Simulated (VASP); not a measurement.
# V2O5 (Pmmn) in VASP: a series of runs, part 2 of 2

VASP 6.6.1.

## (3) Relaxation of cell and atoms, PBE+D3(BJ)

INCAR reads:

```
SYSTEM = V2O5
PREC = Accurate
ENCUT = 600
EDIFF = 1E-7
ISMEAR = 0
SIGMA = 0.03
LREAL = .FALSE.
LASPH = .TRUE.
NELM = 80
ALGO = Normal
ISIF = 3
LWAVE = .FALSE.
LCHARG = .FALSE.
GGA = PE
IVDW = 12
IBRION = 2
NSW = 90
EDIFFG = -0.005
KPAR = 4
```

KPOINTS reads:

```
regular mesh
0
G
  8 4 6
  0 0 0
```

POSCAR reads:

```
V2O5                                    
1.0
    3.5497323654      0.0000000000      0.0000000000
    0.0000000000     11.6480951626      0.0000000000
    0.0000000000      0.0000000000      4.3258229906
  V               O             
     4    10
Direct
     0.0000000000000000    0.8523283957009850    0.1107680751213381
     0.0000000000000000    0.1476716042990151    0.1107680751213381
     0.5000000000000000    0.3523283957009850    0.8892319248786620
     0.5000000000000000    0.6476716042990150    0.8892319248786620
     0.0000000000000000    0.8552369362799495    0.4793138864631115
     0.0000000000000000    0.1447630637200508    0.4793138864631115
     0.5000000000000000    0.3552369362799492    0.5206861135368888
     0.5000000000000000    0.6447630637200505    0.5206861135368888
     1.0000000000000000    0.6812787358975544    0.9971763030510001
     0.0000000000000000    0.3187212641024459    0.9971763030510001
     0.5000000000000000    0.1812787358975543    0.0028236969489996
     0.5000000000000000    0.8187212641024456    0.0028236969489996
     0.0000000000000000    0.0000000000000000    0.0034463303615541
     0.5000000000000000    0.5000000000000000    0.9965536696384458
```

Potentials or basis: VASP PAW PBE potentials, release 64 (V_sv, O).

Run with:

```bash
$ cat potpaw_PBE.64/V_sv/POTCAR potpaw_PBE.64/O/POTCAR > POTCAR
$ mpirun -np 4 vasp_std > vasp.out
```

OUTCAR:

```text
SYSTEM = V2O5
   PREC = Accurate
   ENCUT = 600
   EDIFF = 1E-7
   ISMEAR = 0
   LREAL = .FALSE.
   LASPH = .TRUE.
   NELM = 80
   ISIF = 3
   GGA = PE
   IVDW = 12
   IBRION = 2
   NSW = 90
   EDIFFG = -0.005
 IVDW          = 12

 ion  position               nearest neighbor table
   1  0.000  0.852  0.111-   5 1.59  13 1.78  12 1.88  12 1.88   9 2.05
   2  0.000  0.148  0.111-   6 1.59  13 1.78  11 1.88  11 1.88  10 2.05
   3  0.500  0.352  0.889-   7 1.59  14 1.78  10 1.88  10 1.88  11 2.05
   4  0.500  0.648  0.889-   8 1.59  14 1.78   9 1.88   9 1.88  12 2.05
   5  0.000  0.855  0.479-   1 1.59
   6  0.000  0.145  0.479-   2 1.59
   7  0.500  0.355  0.521-   3 1.59
   8  0.500  0.645  0.521-   4 1.59
   9  0.000  0.681  0.997-   4 1.88   4 1.88   1 2.05
  10  0.000  0.319  0.997-   3 1.88   3 1.88   2 2.05
  11  0.500  0.181  0.003-   2 1.88   2 1.88   3 2.05
  12  0.500  0.819  0.003-   1 1.88   1 1.88   4 2.05
  13  0.000  0.000  0.003-   1 1.78   2 1.78
  14  0.500  0.500  0.997-   3 1.78   4 1.78

  LATTYP: Found a simple orthorhombic cell.
 ALAT       =     3.5497323654
 B/A-ratio  =     1.2186335603
 C/A-ratio  =     3.2814009518

  Lattice vectors:

 A1 = (  -3.5497323654,   0.0000000000,   0.0000000000)
 A2 = (   0.0000000000,   0.0000000000,   4.3258229906)
 A3 = (   0.0000000000,  11.6480951626,   0.0000000000)

Analysis of symmetry for initial positions (statically):
=====================================================================
 Subroutine PRICEL returns:
 Original cell was already a primitive cell.

 Routine SETGRP: Setting up the symmetry group for a
 simple orthorhombic supercell.

 Subroutine GETGRP returns: Found  8 space group operations
 (whereof  4 operations were pure point group operations)
 out of a pool of  8 trial point group operations.

The static configuration has the point symmetry C_2v.
 The point group associated with its full space group is D_2h.

Analysis of symmetry for dynamics (positions and initial velocities):
=====================================================================
 Subroutine PRICEL returns:
 Original cell was already a primitive cell.

 Routine SETGRP: Setting up the symmetry group for a
 simple orthorhombic supercell.

 Subroutine GETGRP returns: Found  8 space group operations
 (whereof  4 operations were pure point group operations)
 out of a pool of  8 trial point group operations.

The dynamic configuration has the point symmetry C_2v.
 The point group associated with its full space group is D_2h.

 Subroutine INISYM returns: Found  8 space group operations
 (whereof  4 operations are pure point group operations),
 and found     1 'primitive' translations

----------------------------------------------------------------------------------------

                                     Primitive cell

  volume of cell :     178.8625

  direct lattice vectors                    reciprocal lattice vectors
     3.549732365  0.000000000  0.000000000     0.281711379  0.000000000  0.000000000
     0.000000000 11.648095163  0.000000000     0.000000000  0.085850947  0.000000000
     0.000000000  0.000000000  4.325822991     0.000000000  0.000000000  0.231169884

  length of vectors
     3.549732365 11.648095163  4.325822991     0.281711379  0.085850947  0.231169884

  position of ions in fractional coordinates (direct lattice)
     0.000000000  0.852328396  0.110768075
     0.000000000  0.147671604  0.110768075
     0.500000000  0.352328396  0.889231925
     0.500000000  0.647671604  0.889231925
     0.000000000  0.855236936  0.479313886
     0.000000000  0.144763064  0.479313886
     0.500000000  0.355236936  0.520686114
[... 54 lines left out ...]
  0.125000  0.000000  0.000000      2.000000
  0.250000  0.000000  0.000000      2.000000
  0.375000  0.000000  0.000000      2.000000
  0.500000  0.000000  0.000000      1.000000
  0.000000  0.250000  0.000000      2.000000
[... 16 lines left out ...]
  0.250000  0.250000  0.166667      8.000000
  0.375000  0.250000  0.166667      8.000000
 [... further k-points ...]
   k-points           NKPTS =     60   k-points in BZ     NKDIM =     60   number of bands    NBANDS=     67
   number of dos      NEDOS =    301   number of ions     NIONS =     14
   total plane-waves  NPLWV =  96768
   dimension x,y,z NGX =    28 NGY =   96 NGZ =   36
   dimension x,y,z NGXF=    56 NGYF=  192 NGZF=   72
   ions per type =               4  10
   NGX,Y,Z   is equivalent  to a cutoff of  13.11, 13.70, 13.84 a.u.
   NGXF,Y,Z  is equivalent  to a cutoff of  26.23, 27.40, 27.67 a.u.
 SYSTEM =  V2O5
   PREC   = accura    normal or accurate (medium, high low for compatibility)
   ISTART =      0    job   : 0-new  1-cont  2-samecut
   ICHARG =      2    charge: 1-file 2-atom 10-const
   ISPIN  =      1    spin polarized calculation?
   LNONCOLLINEAR =      F non collinear calculations
   LSORBIT =      F    spin-orbit coupling
   LASPH  =      T    aspherical Exc in radial PAW
   ENCUT  =  600.0 eV  44.10 Ry    6.64 a.u.   7.09 23.26  8.64*2*pi/ulx,y,z
   NELM   =     80;   NELMIN=  2; NELMDL= -5     # of ELM steps
   EDIFF  = 0.1E-06   stopping-criterion for ELM
   LREAL  =      F    real-space projection
   EDIFFG = -.5E-02   stopping-criterion for IOM
   NSW    =     90    number of steps for IOM
   IBRION =      2    ionic relax: 0-MD 1-quasi-New 2-CG
   NFREE  =      1    steps in history (QN), initial steepest desc. (CG)
   ISIF   =      3    stress and relaxation
   ISYM   =      2    0-nonsym 1-usesym 2-fastsym
   POTIM  = 0.5000    time-step for ionic-motion
   TEBEG  =    0.0;   TEEND  =   0.0 temperature during run
   PSTRESS=    0.0 pullay stress
   NELECT =     112.0000    total number of electrons
   NUPDOWN=      -1.0000    fix difference up-down
   EMIN   =  10.00;   EMAX   =-10.00  energy-range for DOS
   EFERMI =   0.00;   METHOD = LEGACY
   ISMEAR =     0;   SIGMA  =   0.03  broadening in eV -4-tet -1-fermi 0-gaus
   EFERMI_NEDOS =   21; number of points for ismear=-14 and -15
   IALGO  =     38    algorithm
   IMIX   =      4    mixing-type and parameters
     AMIX     =   0.40;   BMIX     =  1.00
     AMIX_MAG =   1.60;   BMIX_MAG =  1.00
  volume/ion in A,a.u.               =      12.78        86.22
  Fermi-wavevector in a.u.,A,eV,Ry     =   1.400579  2.646711 26.689498  1.961623
  Thomas-Fermi vector in A             =   2.523526
   LORBIT       =      0    0 simple, 1 ext, 2 COOP (PROOUT), +10 PAW based schemes
   GGA     = PE    functional components
   LHFCALC =     F    Hartree Fock is set to
   AEXX    =    0.0000 exact exchange contribution
   IVDW    =    12    specifies the selected vdW correction
   LEPSILON=     F    determine dielectric tensor
   LRPA    =     F    only Hartree local field effects (RPA)
 conjugate gradient relaxation of ions
 non-spin polarized calculation
 Gauss-broadening in eV      SIGMA  =   0.03
  energy-cutoff  :      600.00
  volume of cell :      178.86
 maximum number of plane-waves:      6032
   NGX = 15   NGY = 47   NGZ = 17

--------------------------------------- Ionic step        1  -------------------------------------------

 number of electron     111.9999979 magnetization

 Free energy of the ion-electron system (eV)
  ---------------------------------------------------
  ext. energy  EPLUGINS =         0.00000000
  ---------------------------------------------------
  free energy    TOTEN  =      -117.48838560 eV

  energy without entropy =     -117.48838560  energy(sigma->0) =     -117.48838560

------------------------ aborting loop because EDIFF is reached ----------------------------------------

 Edisp (eV)   -2.27981

 E8    (eV) :    -0.8471
[... 141 lines left out ...]
  FREE ENERGIE OF THE ION-ELECTRON SYSTEM (eV)
  ---------------------------------------------------
  free  energy   TOTEN  =      -119.7682288160 eV

  energy  without entropy=     -119.7682288160  energy(sigma->0) =     -119.76822882

[... ionic steps 4 to 19 ...]

--------------------------------------- Ionic step       20  -------------------------------------------

 number of electron     111.9999981 magnetization

------------------------ aborting loop because EDIFF is reached ----------------------------------------
[... 99 lines left out ...]
--------------------------------------- Ionic step       22  -------------------------------------------

 number of electron     111.9999981 magnetization

 Free energy of the ion-electron system (eV)
  ---------------------------------------------------
  ext. energy  EPLUGINS =         0.00000000
  ---------------------------------------------------
  free energy    TOTEN  =      -117.49087107 eV

  energy without entropy =     -117.49087107  energy(sigma->0) =     -117.49087107

 E-fermi :   1.1739     XC(G=0):  -9.7650

 val. band max:        0.9239384071   @ k =   0.5000   0.0000   0.5000
 cond. band min:       2.6505667693   @ k =   0.0000   0.0000   0.0000
 fundamental gap:      1.7266283623
 Fermi energy:         1.1738942924

 k-point     1 :       0.0000    0.0000    0.0000
  band No.  band energies     occupation
      1     -63.1644      2.00000
      2     -63.1625      2.00000
      3     -63.1534      2.00000
      4     -63.1515      2.00000
      5     -37.1617      2.00000
      6     -37.1591      2.00000
[... 1669 lines left out ...]
     66       4.8180      0.00000
     67       4.9215      0.00000

 [... further k-points ...]

------------------------ aborting loop because EDIFF is reached ----------------------------------------

 Edisp (eV)   -2.27751

 E8    (eV) :    -0.8462
[... 37 lines left out ...]
  FREE ENERGIE OF THE ION-ELECTRON SYSTEM (eV)
  ---------------------------------------------------
  free  energy   TOTEN  =      -119.7683825195 eV

  energy  without entropy=     -119.7683825195  energy(sigma->0) =     -119.76838252

 reached required accuracy - stopping structural energy minimisation
```

It took 31 min on 4 MPI ranks of Intel Xeon 6975P-C (Granite Rapids), shared host; peak memory 0.75 GiB.

Results:

```
Free energy                            : -119.7684 eV
Relaxed volume                         : 12.79 Å³/atom
Relaxed cell                           : a = 3.550 Å, b = 11.641 Å, c = 4.332 Å, α = 90.00°, β = 90.00°, γ = 90.00°
Space group after relaxing (to 0.05 Å) : Pmmn (No. 59)
Energy gained by relaxing              : 0.0 meV/atom
Ionic steps                            : 22
Pressure after relaxing                : 0.0 GPa
Largest force after relaxing           : 0.003 eV/Å
Band gap on the k mesh                 : 1.73 eV, indirect (least direct gap 2.01 eV)
Dispersion energy per atom             : -0.163 eV
```

Forces on the atoms (eV/Å):
```
V    0.000  0.003  0.001
V    0.000 -0.003  0.001
V    0.000  0.003 -0.001
V    0.000 -0.003 -0.001
O    0.000 -0.001  0.003
O    0.000  0.001  0.003
O    0.000 -0.001 -0.003
O    0.000  0.001 -0.003
O    0.000  0.001 -0.002
O    0.000 -0.001 -0.002
O    0.000  0.001  0.002
O    0.000 -0.001  0.002
O    0.000  0.000  0.000
O    0.000  0.000  0.000
```

The path:
```tsv
step	energy change (eV)	largest force (eV/Å)	pressure (GPa)	volume (Å³)
1	0.0000	0.0096	-0.01	178.86
2	0.0000	0.0092	0.02	178.85
3	0.0000	0.0118	0.05	178.84
4	0.0000	0.0096	0.04	178.85
5	-0.0001	0.0168	0.03	178.88
6	-0.0001	0.0425	-0.01	178.92
7	-0.0001	0.0246	0.01	178.89
8	-0.0001	0.0228	0.01	178.90
9	-0.0001	0.0182	0.02	178.92
10	-0.0001	0.0128	0.03	178.97
11	-0.0001	0.0137	0.03	178.99
12	-0.0001	0.0098	0.02	179.00
13	-0.0002	0.0077	0.00	179.04
14	-0.0002	0.0071	-0.02	179.05
15	-0.0002	0.0071	-0.03	179.06
16	-0.0002	0.0069	-0.03	179.06
17	-0.0002	0.0065	-0.02	179.06
18	-0.0002	0.0062	0.00	179.05
19	-0.0002	0.0062	0.00	179.05
20	-0.0002	0.0061	0.00	179.05
21	-0.0002	0.0060	0.00	179.05
22	-0.0002	0.0034	0.00	179.05
```

Final structure:
```yaml
crystal:
  lattice:
    - [3.55028, 0.00000, 0.00000]
    - [0.00000, 11.64137, 0.00000]
    - [0.00000, 0.00000, 4.33221]
  atoms:
    - { symbol: V, position: [0.00000, 0.85220, 0.11132] }
    - { symbol: V, position: [0.00000, 0.14780, 0.11132] }
    - { symbol: V, position: [0.50000, 0.35219, 0.88868] }
    - { symbol: V, position: [0.50000, 0.64780, 0.88868] }
    - { symbol: O, position: [0.00000, 0.85488, 0.47929] }
    - { symbol: O, position: [0.00000, 0.14512, 0.47929] }
    - { symbol: O, position: [0.50000, 0.35488, 0.52071] }
    - { symbol: O, position: [0.50000, 0.64512, 0.52071] }
    - { symbol: O, position: [0.00000, 0.68126, 0.99669] }
    - { symbol: O, position: [0.00000, 0.31874, 0.99669] }
    - { symbol: O, position: [0.50000, 0.18126, 0.00331] }
    - { symbol: O, position: [0.50000, 0.81874, 0.00331] }
    - { symbol: O, position: [0.00000, 0.00000, 0.00451] }
    - { symbol: O, position: [0.50000, 0.50000, 0.99549] }
```
